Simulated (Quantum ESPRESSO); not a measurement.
## GdSe under changes of volume

One of the cells (24.025 Å³/atom); the others are scaled copies at fixed shape and fractional positions:

```
Gd Se
1.0
     0.00000    2.88550    2.88550
     2.88550    0.00000    2.88550
     2.88550    2.88550    0.00000
Gd Se
1 1
Cartesian
  0.0000 0.0000 0.0000
  2.8855 2.8855 2.8855
```

* Program: Quantum ESPRESSO 7.5
* Functional: PBE
* Potentials or basis: SSSP 1.3 efficiency PBE
* Cutoff: 748 eV
* Density cutoff: 5987 eV
* k mesh: 8 × 8 × 8
* Occupations: fermi-dirac, width 0.05 eV
* Spin: collinear spin, ferromagnetic start
* Starting moments: [7.0, 0.0] μB

| volume (Å³/atom) | energy over the lowest point (meV/atom) | pressure (GPa) |
| --- | --- | --- |
| 22.583 | ? | ? |
| 23.064 | 39.79 | 7.0 |
| 23.544 | 21.94 | 5.0 |
| 24.025 | 9.72 | 3.3 |
| 24.505 | 2.59 | 1.7 |
| 24.986 | 0.00 | 0.2 |
| 25.466 | 1.51 | -1.1 |

Question: What does the run at 22.583 Å³/atom give?

Answer: Energy over the lowest point 63.91 meV/atom; pressure 9.2 GPa.

Worked out: A Birch-Murnaghan fit of order 3 (a polynomial in V^(-2/3)) to the other rows has its minimum at 25.04 Å³/atom with B0 = V·E''(V) = 70 GPa and B' = 4.6. It gives 63.99 meV/atom at 22.583 Å³/atom, against the run's 63.91, and -dE/dV = 9.2 GPa, against 9.2.

Energies are extrapolated to zero smearing.

Caveats: a cell with one magnetic atom can't hold antiferromagnetic order, which such compounds often take; without U or exact exchange the f levels are misplaced, which can shift volumes.

Cost: 7 timed runs behind this (PBE single point; inputs of 2 atoms) took 2.8 to 3.3 min of wall time each (median 3 min), on one thread of Arm Neoverse V1. Launch command: `OMP_NUM_THREADS=1 pw.x -in pw.in > pw.out`. The hosts were shared with other jobs.
